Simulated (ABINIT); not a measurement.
# CrAgS2 (R3m) in ABINIT: single point with PBEsol

Aim: the single point of CrAgS2 with PBEsol.

Everything below comes from runs of ABINIT 10.8.3 (patched build). Logs are shortened: lines on timing, memory, paths and dates and some standing lists are left out, and cuts for length are marked. The log counts tension as positive stress, the text compression.

## Step 1: The crystal as given

Symmetry: R3m, No. 160, trigonal system. The conventional cell has a = 3.497 Å, b = 3.497 Å, c = 20.481 Å, α = 90.00°, β = 90.00°, γ = 120.00°. Ag (site symmetry 3m) is surrounded by 4 S at 2.36 to 2.71 Å. Cr (site symmetry 3m) is surrounded by 6 S at 2.39 to 2.45 Å. S (site symmetry 3m) has 3 Cr at 2.45 Å and 3 Ag at 2.71 Å as nearest neighbours. Around S (site symmetry 3m) lie 1 Ag at 2.36 Å and 3 Cr at 2.39 Å.

## Step 2: Single point, PBEsol, collinear spin, ferromagnetic start

Input file run.abi:

```
# Pseudopotentials
pp_dirpath "./"
pseudos "Ag.GGA_PBE-JTH.xml, Cr.GGA_PBE-JTH.xml, S.GGA_PBE-JTH.xml"

# Structure
acell 3*1.0
rprim
     3.3045640741     1.9078909577    12.9011602528
    -3.3045640741     1.9078909577    12.9011602528
     0.0000000000    -3.8157819156    12.9011602528
ntypat 3
znucl 47 24 16
natom 4
typat 1 2 3 3
xred
     0.8440000000     0.8440000000     0.8440000000
     0.0000000000     0.0000000000     0.0000000000
     0.2659000000     0.2659000000     0.2659000000
     0.7287000000     0.7287000000     0.7287000000

# Plane-wave basis
ecut 23.0
pawecutdg 45.0
pawxcdev 0

# k points
kptopt 1
ngkpt 9 9 9
nshiftk 1
shiftk 0.0 0.0 0.0

# Exchange and correlation
ixc -116133

# Bands and occupations
nband 24
occopt 3
tsmear 0.00183747

# Spin
nsppol 2
spinat
     0.0000000000     0.0000000000     0.0000000000
     0.0000000000     0.0000000000     5.0000000000
     0.0000000000     0.0000000000     0.0000000000
     0.0000000000     0.0000000000     0.0000000000

# SCF cycle
nstep 100
tolvrs 1.0e-9

# Output
iomode 3
prtwf 0
prtden 0
prteig 0
prtebands 0
enunit 1
```

Potentials or basis: JTH PAW PBE v2.0.

On the command line:

```
mpirun --bind-to none -np 4 abinit run.abi > log 2>&1
```

run.abo:

```text
.Version 10.8.3 of ABINIT
 Symmetries : space group R3 m (#160); Bravais hR (rhombohedral)
================================================================================
 Values of the parameters that define the memory need of the present run
     intxc =       0    ionmov =       0      iscf =      17    lmnmax =      18
     lnmax =       6     mgfft =      60  mpssoang =       3    mqgrid =    3001
     natom =       4  nloc_mem =       2    nspden =       2   nspinor =       1
    nsppol =       2      nsym =       6    n1xccc =       1    ntypat =       3
    occopt =       3   xclevel =       2
       mpw =        2591          nfft =      216000          nkpt =          85
Pmy_natom=         1
 PAW method is used; the additional fine FFT grid is defined by:
   mgfftf=        90    nfftf =    729000
================================================================================
================================================================================

--------------------------------------------------------------------------------
------------- Echo of variables that govern the present computation ------------
--------------------------------------------------------------------------------
 -outvars: echo values of preprocessed input variables --------
            acell      1.0000000000E+00  1.0000000000E+00  1.0000000000E+00 Bohr
              amu      1.07868200E+02  5.19961000E+01  3.20660000E+01
             ecut      2.30000000E+01 Hartree
           enunit           1
                       outvar_i_n : Printing only first  50 k-points.
              ixc     -116133
                       outvar_i_n : Printing only first  50 k-points.
         kptrlatt        9    0    0      0    9    0      0    0    9
          kptrlen      5.94821533E+01
            natom           4
            nband          24
            ngfft          60      60      60
          ngfftdg          90      90      90
             nkpt          85
           nspden           2
           nsppol           2
            nstep         100
             nsym           6
           ntypat           3
                       prtocc : prtvol=0, do not print more k-points.
                       1.000000  1.000000  1.000000  1.000000  1.000000  1.000000
                       1.000000  1.000000  1.000000  1.000000  1.000000  1.000000
                       1.000000  1.000000  1.000000  1.000000  1.000000  1.000000
                       1.000000  0.000000  0.000000  0.000000  0.000000  0.000000
                       1.000000  1.000000  1.000000  1.000000  1.000000  1.000000
                       1.000000  1.000000  1.000000  1.000000  1.000000  1.000000
[... 192 lines left out ...]
                       1.000000  1.000000  1.000000  1.000000  1.000000  1.000000
                       0.000000  0.000000  0.000000  0.000000  0.000000  0.000000
                       prtocc : prtvol=0, do not print more k-points.
           occopt           3
        pawecutdg      4.50000000E+01 Hartree
         pawxcdev           0
           prtden           0
        prtebands           0
           prteig           0
            prtwf           0
            rprim      3.3045640741E+00  1.9078909577E+00  1.2901160253E+01
                      -3.3045640741E+00  1.9078909577E+00  1.2901160253E+01
                       0.0000000000E+00 -3.8157819156E+00  1.2901160253E+01
          spgroup         160
           spinat      0.0000000000E+00  0.0000000000E+00  0.0000000000E+00
                       0.0000000000E+00  0.0000000000E+00  5.0000000000E+00
                       0.0000000000E+00  0.0000000000E+00  0.0000000000E+00
                       0.0000000000E+00  0.0000000000E+00  0.0000000000E+00
           tolvrs      1.00000000E-09
           tsmear      1.83747000E-03 Hartree
            typat      1  2  3  3
           useylm           1
                       outvars : Printing only first  50 k-points.
           xangst     -1.0044439959E-17 -8.9325194172E-11  1.7285963988E+01
                       0.0000000000E+00  0.0000000000E+00  0.0000000000E+00
                      -1.8713259508E-17 -2.8141525321E-11  5.4458978963E+00
                      -6.2945276483E-17 -7.7122178101E-11  1.4924504690E+01
            xcart     -1.8981240610E-17 -1.6880015313E-10  3.2665737760E+01
                       0.0000000000E+00  0.0000000000E+00  0.0000000000E+00
                      -3.5362935393E-17 -5.3179775622E-11  1.0291255534E+01
                      -1.1894933347E-16 -1.4573979484E-10  2.8203226429E+01
             xred      8.4400000000E-01  8.4400000000E-01  8.4400000000E-01
                       0.0000000000E+00  0.0000000000E+00  0.0000000000E+00
                       2.6590000000E-01  2.6590000000E-01  2.6590000000E-01
                       7.2870000000E-01  7.2870000000E-01  7.2870000000E-01
            znucl       47.00000   24.00000   16.00000

================================================================================

 chkinp: Checking input parameters for consistency.

================================================================================
== DATASET  1 ==================================================================

--- !DatasetInfo
iteration_state: {dtset: 1, }
[... 148 lines left out ...]
 Total magnetization (from the atomic spheres):                2.646488
 Total magnetization (exact up - dn):                          2.999841

================================================================================

 ----iterations are completed or convergence reached----

 Mean square residual over all n,k,spin=   18.060E-09; max=  37.454E-06
 reduced coordinates (array xred) for    4 atoms
       0.844000000000      0.844000000000      0.844000000000
       0.000000000000      0.000000000000      0.000000000000
       0.265900000000      0.265900000000      0.265900000000
       0.728700000000      0.728700000000      0.728700000000
 rms dE/dt=  9.3639E-02; max dE/dt=  1.4056E-01; dE/dt below (all hartree)
    1      -0.109970754914     -0.109970754914     -0.109970754914
    2       0.021425726268      0.021425726268      0.021425726268
    3      -0.052553456061     -0.052553456061     -0.052553456061
    4       0.140564167447      0.140564167447      0.140564167447

 cartesian coordinates (angstrom) at end:
    1     -0.00000000000000    -0.00000000008933    17.28596398824603
    2      0.00000000000000     0.00000000000000     0.00000000000000
    3     -0.00000000000000    -0.00000000002814     5.44589789629694
    4     -0.00000000000000    -0.00000000007712    14.92450468985176

 cartesian forces (hartree/bohr) at end:
    1     -0.00000000000000    -0.00000000000000     0.00851374399251
    2      0.00000000000000     0.00000000000000    -0.00167111369522
    3     -0.00000000000000     0.00000000000000     0.00406319088507
    4      0.00000000000000     0.00000000000000    -0.01090582118237
 frms,max,avg= 4.1904943E-03 1.0905821E-02   0.000E+00  0.000E+00  1.035E-05 h/b

 cartesian forces (eV/Angstrom) at end:
    1     -0.00000000000000    -0.00000000000000     0.43779431835601
    2      0.00000000000000     0.00000000000000    -0.08593212125443
    3     -0.00000000000000     0.00000000000000     0.20893767600308
    4      0.00000000000000     0.00000000000000    -0.56079987310467
 frms,max,avg= 2.1548388E-01 5.6079987E-01   0.000E+00  0.000E+00  5.324E-04 e/A
 length scales=  1.000000000000  1.000000000000  1.000000000000 bohr
              =  0.529177210544  0.529177210544  0.529177210544 angstroms
 Fermi (or HOMO) energy (eV) =   5.63859   Average Vxc (eV)= -10.92311
 Eigenvalues (   eV  ) for nkpt=  85  k points, SPIN UP:
 kpt#   1, nband= 24, wtk=  0.00137, kpt=  0.0000  0.0000  0.0000 (reduced coord)
 -67.12734  -38.59417  -38.55763  -38.55763   -8.87331   -7.40895   -1.16882    0.55489
   1.21302    1.21302    1.53791    1.53791    1.91473    1.91473    3.90415    4.01187
   4.01187    4.15852    5.14150    5.14150    7.24615    7.52048    7.52048   10.80995
 prteigrs : prtvol=0 or 1, do not print more k-points.

 Eigenvalues (   eV  ) for nkpt=  85  k points, SPIN DOWN:
 kpt#   1, nband= 24, wtk=  0.00137, kpt=  0.0000  0.0000  0.0000 (reduced coord)
 -64.22450  -35.77040  -35.67518  -35.67518   -8.79536   -7.41622   -0.90413    0.59693
   1.26213    1.26213    1.57111    1.57111    2.63658    2.63658    3.91011    5.13954
   5.13954    6.32738    6.62044    6.62044    7.84136    8.67426    8.67426   11.13033
 prteigrs : prtvol=0 or 1, do not print more k-points.

--- !EnergyTerms
iteration_state     : {dtset: 1, }
comment             : Components of total free energy in Hartree
kinetic             :  3.41431367336306E+01
hartree             :  4.00362357364469E+01
xc                  : -2.39695697280655E+01
Ewald energy        : -1.00368395770062E+02
psp_core            :  5.60436979582655E+00
local_psp           : -1.05505013608184E+02
PAW spherical_terms :  3.79727426940487E+00
internal            : -1.46261962571002E+02
'-kT*entropy'       : -2.66464036602926E-06
total_energy        : -1.46261965235642E+02
total_energy_eV     : -3.97999082912331E+03
...

--- !EnergyTermsDC
iteration_state     : {dtset: 1, }
comment             : '"Double-counting" decomposition of free energy'
band_energy         : -1.22359802462972E+01
Ewald energy        : -1.00368395770062E+02
psp_core            :  5.60436979582655E+00
xc_dc               : -4.66537729924229E+01
PAW spherical_terms :  7.39181657853702E+00
internal            : -1.46261962634418E+02
'-kT*entropy'       : -2.66464036602926E-06
total_energy_dc     : -1.46261965299059E+02
total_energy_dc_eV  : -3.97999083084896E+03
...

--- !EnergyTermsWithPAWCore
iteration_state     : {dtset: 1, }
comment             : 'Components of total free energy, including PAW core contributions'
Total energy        : -7.16065722263211E+03
Total energy DC     : -7.16065722269553E+03
Total energy (eV)   : -1.94851409460116E+05
Total energy DC (eV): -1.94851409461842E+05
...

 Cartesian components of stress tensor (hartree/bohr^3)
  sigma(1 1)=  1.09240635E-04  sigma(3 2)=  5.99109637E-14
  sigma(2 2)=  1.09240635E-04  sigma(3 1)=  0.00000000E+00
  sigma(3 3)=  1.43115686E-04  sigma(2 1)=  0.00000000E+00

-Cartesian components of stress tensor (GPa)         [Pressure= -3.5462E+00 GPa]
- sigma(1 1)=  3.21397045E+00  sigma(3 2)=  1.76264141E-09
- sigma(2 2)=  3.21397044E+00  sigma(3 1)=  0.00000000E+00
- sigma(3 3)=  4.21060885E+00  sigma(2 1)=  0.00000000E+00

== END DATASET(S) ==============================================================
================================================================================

 -outvars: echo values of variables after computation  --------
            acell      1.0000000000E+00  1.0000000000E+00  1.0000000000E+00 Bohr
           etotal     -1.4626196530E+02
            fcart     -1.4449777672E-18 -4.3082628396E-18  8.5137439925E-03
                       1.9579242012E-19  1.1705579376E-18 -1.6711136952E-03
                      -1.1128591561E-18  1.2877310881E-18  4.0631908851E-03
                       2.3620445032E-18  1.8499738139E-18 -1.0905821182E-02
            rprim      3.3045640741E+00  1.9078909577E+00  1.2901160253E+01
                      -3.3045640741E+00  1.9078909577E+00  1.2901160253E+01
                       0.0000000000E+00 -3.8157819156E+00  1.2901160253E+01
           strten      1.0924063511E-04  1.0924063474E-04  1.4311568584E-04
                       5.9910963687E-14  0.0000000000E+00  0.0000000000E+00
           xangst     -1.0044439959E-17 -8.9325194172E-11  1.7285963988E+01
                       0.0000000000E+00  0.0000000000E+00  0.0000000000E+00
                      -1.8713259508E-17 -2.8141525321E-11  5.4458978963E+00
                      -6.2945276483E-17 -7.7122178101E-11  1.4924504690E+01
             xred      8.4400000000E-01  8.4400000000E-01  8.4400000000E-01
                       0.0000000000E+00  0.0000000000E+00  0.0000000000E+00
                       2.6590000000E-01  2.6590000000E-01  2.6590000000E-01
                       7.2870000000E-01  7.2870000000E-01  7.2870000000E-01
 Calculation completed.
```

Wall time 10 min (4 MPI ranks of Arm Neoverse V2, shared host); peak memory 2.3 GiB.

What came out:

```
Free energy                                           : -3979.9908 eV
Pressure                                              : -3.5 GPa
Largest force                                         : 0.561 eV/Å
Band gap on the k mesh                                : 0.62 eV, indirect (least direct gap 0.77 eV)
Net moment                                            : 3.00 μB per cell
Site moments                                          : Ag +0.02; Cr +2.71; S -0.02, -0.06 μB
Valence electrons inside the program's atomic spheres : Ag 9.74; Cr 12.01; S 3.56, 3.58
```

Forces in eV/Å, atoms in the order of the input:
```
Ag   0.000  0.000  0.438
Cr   0.000  0.000 -0.086
S    0.000  0.000  0.209
S    0.000  0.000 -0.561
```

Levels at points of the mesh, in eV from the valence-band top:
Spin up:
```tsv
k point	band 18	band 19	band 20	band 21	band 22	band 23
(0.00, 0.00, 0.00)	-1.15	-0.16	-0.16	1.94	2.22	2.22
```
Spin down:
| k point | band 15 | band 16 | band 17 | band 18 | band 19 | band 20 |
| --- | --- | --- | --- | --- | --- | --- |
| (0.00, 0.00, 0.00) | -1.40 | -0.17 | -0.17 | 1.02 | 1.31 | 1.31 |

Caveat: the PAW data sets were made with another functional, which shifts forces and pressure a little; an odd mesh through Γ misses points on the zone boundary, where band edges often lie; a cell with one magnetic atom can't hold antiferromagnetic order, which such compounds often take. PBEsol gaps usually lie below the measured ones, often by a third to a half.
